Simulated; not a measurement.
# MnPd (P1): convergence with wavefunction cutoff

Aim: find how far wavefunction cutoff must go before the results for MnPd settle, at PBE. This setting moves, with any that are tied to it; all else stays.

Program: an electronic-structure code. These are calculated values, not measurements. Logs are shortened: lines on timing, memory, paths and dates and some standing lists are left out, and cuts for length are marked.

## (1) The cell of the first run

The typed cell holds 2 atoms: a = 3.110 Å, b = 3.110 Å, c = 3.110 Å, α = 90.00°, β = 90.00°, γ = 90.00°.

The cell comes from a database or a generator and needn't be the stable form of this composition.

The cell isn't the ideal one: atoms moved at random, drawn with an rms of 0.05 Å.

## (2) With wavefunction cutoff 200 eV

File input.yaml:

```yaml
crystal:
  lattice:
    - [3.11012508, 0.0, 0.0]
    - [0.0, 3.11012508, 0.0]
    - [0.0, 0.0, 3.11012508]
  atoms:
    - { symbol: Pd, position: [0.504632, 0.497612, 0.490166] }
    - { symbol: Mn, position: [0.015487, -0.023557, 0.009811], spin: 4.0 }
hamiltonian:
  xc: pbe
  pseudopotentials: { kind: paw }
magnetization:
  spin_polarized: true
kpoints:
  mp_grid: { grid: [6, 6, 6] }
scf:
  occupations: { method: gaussian, width: 0.1 }
output:
  forces: true
  stress: true
  eigenvalues: true
basis:
  ecutwfc: "200 eV"
```

Potentials or basis: built-in PAW.

Run with:

```bash
> dft run input.yaml --threads 2 --pin off --max-ram 5632MiB --backend cpu --events-out ev --progress --plain --runs-dir out
```

Wall time 4.2 s (2 threads of Arm Neoverse V2, shared host); peak memory 0.32 GiB.

Results:

```
Free energy            : -10851.5770 eV
Pressure               : 15.9 GPa
Largest force          : 0.088 eV/Å
Band gap on the k mesh : none (metal or under the smearing width)
Net moment             : 4.28 μB per cell
Absolute moment        : 4.40 μB per cell
Site moments           : Pd +0.19; Mn +4.02 μB
```

## (3) With wavefunction cutoff 250 eV

Changes to input.yaml since step 2:

```diff
@@ -22,2 +22,2 @@
 basis:
-  ecutwfc: "200 eV"
+  ecutwfc: "250 eV"
```

Potentials or basis: built-in PAW.

Run with:

```bash
> dft run input.yaml --threads 2 --pin off --max-ram 5632MiB --backend cpu --events-out ev --progress --plain --runs-dir out
```

Wall time 6.8 s (2 threads of Arm Neoverse V2, shared host); peak memory 0.34 GiB.

Results:

- Free energy: -10868.7575 eV
- Pressure: 7.8 GPa
- Largest force: 0.553 eV/Å
- Band gap on the k mesh: none (metal or under the smearing width)
- Net moment: 4.36 μB per cell
- Absolute moment: 4.45 μB per cell
- Site moments: Pd +0.31; Mn +3.91 μB

## (4) With wavefunction cutoff 300 eV

Changes to input.yaml since step 3:

```diff
@@ -22,2 +22,2 @@
 basis:
-  ecutwfc: "250 eV"
+  ecutwfc: "300 eV"
```

Run with:

```bash
> dft run input.yaml --threads 2 --pin off --max-ram 5632MiB --backend cpu --events-out ev --progress --plain --runs-dir out
```

Run time: 7.3 s. Hardware: 2 threads of Arm Neoverse V2, shared host; peak memory 0.37 GiB.

Results:

- Free energy: -10871.6340 eV
- Pressure: 2.2 GPa
- Largest force: 0.533 eV/Å
- Band gap on the k mesh: none (metal or under the smearing width)
- Net moment: 4.36 μB per cell
- Absolute moment: 4.46 μB per cell
- Site moments: Pd +0.32; Mn +3.89 μB

## (5) With wavefunction cutoff 350 eV

Changes to input.yaml since step 4:

```diff
@@ -22,2 +22,2 @@
 basis:
-  ecutwfc: "300 eV"
+  ecutwfc: "350 eV"
```

Run with:

```bash
> dft run input.yaml --threads 2 --pin off --max-ram 5632MiB --backend cpu --events-out ev --progress --plain --runs-dir out
```

Wall time 8.1 s (2 threads of Arm Neoverse V2, shared host); peak memory 0.4 GiB.

Results:

```yaml
Free_energy: -10871.9433 eV
Pressure: 2.4 GPa
Largest_force: 0.501 eV/Å
Band_gap_on_the_k_mesh: none (metal or under the smearing width)
Net_moment: 4.35 μB per cell
Absolute_moment: 4.45 μB per cell
Site_moments: Pd +0.33; Mn +3.88 μB
```

## (6) With wavefunction cutoff 400 eV

Changes to input.yaml since step 5:

```diff
@@ -22,2 +22,2 @@
 basis:
-  ecutwfc: "350 eV"
+  ecutwfc: "400 eV"
```

Potentials or basis: built-in PAW.

Run with:

```bash
> dft run input.yaml --threads 2 --pin off --max-ram 5632MiB --backend cpu --events-out ev --progress --plain --runs-dir out
```

It took 10 s on 2 threads of Arm Neoverse V2, shared host; peak memory 0.42 GiB.

Results (log left out):

| Property | Result |
| --- | --- |
| Free energy | -10871.9600 eV |
| Pressure | 2.3 GPa |
| Largest force | 0.502 eV/Å |
| Band gap on the k mesh | none (metal or under the smearing width) |
| Net moment | 4.35 μB per cell |
| Absolute moment | 4.45 μB per cell |
| Site moments | Pd +0.33; Mn +3.88 μB |

## (7) With wavefunction cutoff 450 eV

Changes to input.yaml since step 6:

```diff
@@ -22,2 +22,2 @@
 basis:
-  ecutwfc: "400 eV"
+  ecutwfc: "450 eV"
```

Run with:

```bash
> dft run input.yaml --threads 2 --pin off --max-ram 5632MiB --backend cpu --events-out ev --progress --plain --runs-dir out
```

Run time: 11 s. Hardware: 2 threads of Arm Neoverse V2, shared host; peak memory 0.44 GiB.

Results (log left out):

| Item | Value |
| --- | --- |
| Free energy | -10871.9625 eV |
| Pressure | 2.3 GPa |
| Largest force | 0.502 eV/Å |
| Band gap on the k mesh | none (metal or under the smearing width) |
| Net moment | 4.36 μB per cell |
| Absolute moment | 4.45 μB per cell |
| Site moments | Pd +0.33; Mn +3.88 μB |

## (8) With wavefunction cutoff 500 eV

Changes to input.yaml since step 7:

```diff
@@ -22,2 +22,2 @@
 basis:
-  ecutwfc: "450 eV"
+  ecutwfc: "500 eV"
```

Run with:

```bash
> dft run input.yaml --threads 2 --pin off --max-ram 5632MiB --backend cpu --events-out ev --progress --plain --runs-dir out
```

Wall time 13 s (2 threads of Arm Neoverse V2, shared host); peak memory 0.46 GiB.

The run converged. Its results:

```
Free energy            : -10871.9650 eV
Pressure               : 2.3 GPa
Largest force          : 0.502 eV/Å
Band gap on the k mesh : none (metal or under the smearing width)
Net moment             : 4.36 μB per cell
Absolute moment        : 4.45 μB per cell
Site moments           : Pd +0.33; Mn +3.88 μB
```

## (9) With wavefunction cutoff 600 eV

Changes to input.yaml since step 8:

```diff
@@ -22,2 +22,2 @@
 basis:
-  ecutwfc: "500 eV"
+  ecutwfc: "600 eV"
```

Potentials or basis: built-in PAW.

Run with:

```bash
> dft run input.yaml --threads 2 --pin off --max-ram 5632MiB --backend cpu --events-out ev --progress --plain --runs-dir out
```

Run time: 18 s. Hardware: 2 threads of Arm Neoverse V2, shared host; peak memory 0.51 GiB.

The run converged. Its results:

* Free energy: -10871.9666 eV
* Pressure: 2.3 GPa
* Largest force: 0.502 eV/Å
* Band gap on the k mesh: none (metal or under the smearing width)
* Net moment: 4.36 μB per cell
* Absolute moment: 4.45 μB per cell
* Site moments: Pd +0.33; Mn +3.88 μB

## (10) With wavefunction cutoff 800 eV

Changes to input.yaml since step 9:

```diff
@@ -22,2 +22,2 @@
 basis:
-  ecutwfc: "600 eV"
+  ecutwfc: "800 eV"
```

Potentials or basis: built-in PAW.

Run with:

```bash
> dft run input.yaml --threads 2 --pin off --max-ram 5632MiB --backend cpu --events-out ev --progress --plain --runs-dir out
```

Log:

```text
Warning: RAYON_NUM_THREADS=2 ignored (pool sized by the plan → 2); use --threads N
Engine: dft, aarch64-unknown-linux-gnu
Pseudopotentials: kind: paw
Pseudopotential: Pd, paw, valence charge 18, recommended cutoff 420 eV (normal), Pd.paw
Pseudopotential: Mn, paw, valence charge 15, recommended cutoff 420 eV (normal), Mn.paw
Functional definition: PBE
  parameter kappa = 0.804
  parameter beta = 0.06672455060314922
  exchange = pbe_x(kappa = kappa, mu = beta*pi^2/3)
  correlation = pbe_c(beta = beta)
Crystal: 2 atoms, lattice volume = 30.084 Å³
Basis set: ecut = 800 eV, 1551 PW (Γ), exchange–correlation on 60×60×60 points (8 copies of the dense FFT grid, shifted against one another)
Bands: 23, of which v1, the nominal top of the filled ones, is band 17 counted from 1 (16 counted from 0)
Symmetry: 1 space group operations
Space group: P1 (ITA 1), of the structure as read, at distance tolerance 3.1e-5 Å
Magnetic group: BNS 1.1 (UNI 1), of the structure as read, at distance tolerance 3.1e-5 Å
k-points: 112 of 216 (time reversal used)
Non-local potential: Pd, projectors of the file, l = 0: 2, l = 1: 2, l = 2: 2, l = 3: 1
Non-local potential: Mn, projectors of the file, l = 0: 3, l = 1: 2, l = 2: 3, l = 3: 1
PAW form: soft (Blöchl's): semilocal exchange-correlation on the pseudo side does not see the compensation charge
PAW one-centre angular grid: Pd, 590 points (default); XC on 64 Gauss nodes
PAW one-centre angular grid: Mn, 590 points (default); XC on 64 Gauss nodes
Initial density: superposition of atomic densities (chi_scale 0.1, normalization cell)
Starting moments: Σ|m| = 4 μB on 1 of 2 sites
Initial wavefunctions: pseudopotential atomic-orbital guess
Functional: x = pbe(κ = 0.804, μ = 0.2195149727645171), c = pbe(β = 0.06672455060314922)
SCF iter   1: F=—  HF=-10873.719398 eV  |F-HF|=—  |Δ(HF+E_count)|=         —  Δρ=1.36e-1 (↑8.48e-2 ↓1.36e-1)  dr2=2.00e1  dr2_m=3.17e-1  M=4.484 μB ∫|m|=4.499 μB  β_m=0.30  ethr=3.10e-3  ⟨swp⟩=5.0  Hψ=19774  notcnv=0
Mixer restart at iter 1: flushing history
preconditioner: auto → none  [metal: Δε(μ)=0.020 eV  Ē_g=8.176 eV  σ=0.100 eV  W_gap=0.11  n_scr=6 (ndim 8)  ℏωp=27.9 eV  f_vac=0.000  D(μ)=1.71/eV (n_scr^D=18)  sad-step TF]
[... 16 lines left out ...]
Magnetization: 4.3558 μB (18.6779 up, 14.3221 down)
Absolute magnetization: 4.4540 μB (∫|ρ↑−ρ↓|, with the PAW one-centre terms)
Spin contamination: 0.1279 ħ² per cell (⟨S²⟩ above its minimum at these occupations)
Per-site moments (μB) at R_I (Å): [(0.3270776232497274, 1.0728234487922392), (3.883200893606437, 1.0728234487922392)]
Free energy (F): -10871.967819 eV
Harris-Foulkes:  -10871.967819 eV  (|F-HF|=8.59e-9)
Internal energy: -10871.958800 eV  (E = F + TS)
E sigma→0 (E₀):  -10871.963310 eV
Entropy (-TS):   -0.009019 eV (-4.509 meV/atom)
Fermi energy:    17.114998 eV
--- Per-component energies (eV) ---
  E_band       = -399.178697
  E_kinetic    = 814.687143
  E_local      = -3731.536755  (includes V_loc(G=0)·N_el)
  E_nonlocal   = 465.341953
  E_hartree    = 1521.279198
  E_xc         = -281.117209
  E_vxc        = -355.417212  (∫ρ·V_xc dr)
  E_paw        = -5054.662771  (= ΣΔE_a)
  E_vpaw       = -634.810681  (= ΣTr[D̂ρ^β])
  E_aug_tail   = 0.000011  (compensation charges beyond the density's cutoff)
  E_ewald      = -4605.950370
  E_smearing   = -0.009019  (= −TS)
  E_closure    = 0.000000  (closes the sum)
  Σ components = -10871.967819   (vs F -10871.967819, Δ=0.00e0)
--- Forces (eV/Å), atoms counted from 1 ---
  atom   1  Pd     0.17821417    -0.34323246     0.31925109
  atom   2  Mn    -0.17820600     0.34321804    -0.31923744
  max |Σ_I F_I| component: 1.44e-5 eV/Å
--- Stress (GPa, compression-positive) ---
        2.496879      -0.205525       0.191381
       -0.205525       2.200330      -0.366388
        0.191381      -0.366388       2.255514
  P = ⅓ Tr σ = 2.3176 GPa (23.176 kbar)
--- Band table (eV; the first three rows and the last of 224) ---
  k-point 0 ↑: bands = ["-67.5530", "-63.9657", "-33.2823", "-33.2770", "-33.2742", "-32.6734", "-32.6708", "-32.6679", "9.2722", "11.9090", "11.9189", "14.0012", "14.0453", "14.0485", "15.4731", "15.4899", "16.4480", "16.4495", "16.4969", "24.9064", "24.9245", "24.9287", "31.3938"]
  k-point 1 ↑: bands = ["-67.5521", "-63.9653", "-33.2872", "-33.2729", "-33.2698", "-32.6860", "-32.6765", "-32.6733", "9.7637", "12.1157", "12.1671", "14.0089", "14.0427", "14.1740", "15.2204", "15.5726", "16.0455", "16.0488", "16.3048", "22.5775", "25.9070", "25.9219", "31.2392"]
  k-point 2 ↑: bands = ["-67.5503", "-63.9643", "-33.3039", "-33.2606", "-33.2574", "-32.7143", "-32.6862", "-32.6834", "11.0597", "12.6558", "12.6695", "14.0537", "14.0846", "14.5403", "14.5718", "15.2812", "15.2943", "15.8550", "15.8684", "19.1516", "28.3499", "28.3680", "30.8880"]
  k-point 111 ↓: bands = ["-67.2455", "-59.6793", "-33.0056", "-33.0022", "-33.0013", "-28.5249", "-28.5238", "-28.5229", "13.0658", "13.0662", "13.0679", "16.0513", "16.0524", "16.4581", "16.4601", "16.4625", "19.8323", "19.8349", "25.0085", "25.2860", "25.4785", "25.5237", "25.7822"]
```

Wall time 26 s (2 threads of Arm Neoverse V2, shared host); peak memory 0.62 GiB.

Results:

```yaml
Free_energy: -10871.9678 eV
Pressure: 2.3 GPa
Largest_force: 0.501 eV/Å
Band_gap_on_the_k_mesh: none (metal or under the smearing width)
Net_moment: 4.36 μB per cell
Absolute_moment: 4.45 μB per cell
Site_moments: Pd +0.33; Mn +3.88 μB
```

## (11) Summary

```
wavefunction cutoff  energy less the tightest run, at zero smearing (meV/atom)  pressure (GPa)  largest force (eV/Å)  absolute moment (μB)  SCF cycles  CPU time (s)  peak memory (GiB)
             200 eV                                                   10194.53           15.85                 0.088                  4.40          10           7.8               0.32
             250 eV                                                    1604.84            7.82                 0.553                  4.45          13            13               0.34
             300 eV                                                     166.86            2.22                 0.533                  4.46          12            14               0.37
             350 eV                                                      12.26            2.36                 0.501                  4.45          12            15                0.4
             400 eV                                                       3.92            2.34                 0.502                  4.45          12            20               0.42
             450 eV                                                       2.67            2.33                 0.502                  4.45          12            22               0.44
             500 eV                                                       1.41            2.32                 0.502                  4.45          12            24               0.46
             600 eV                                                       0.60            2.32                 0.502                  4.45          12            34               0.51
             800 eV                                                       0.00            2.32                 0.501                  4.45          13            49               0.62
```

Against the tightest run, the energy stays within 1 meV/atom from 600 eV on; the pressure stays within 0.1 GPa from 300 eV on; the largest force stays within 0.005 eV/Å from 350 eV on; the absolute moment stays within 0.02 μB from 250 eV on. The tightest run that finished is the yardstick and may itself not be fully converged.
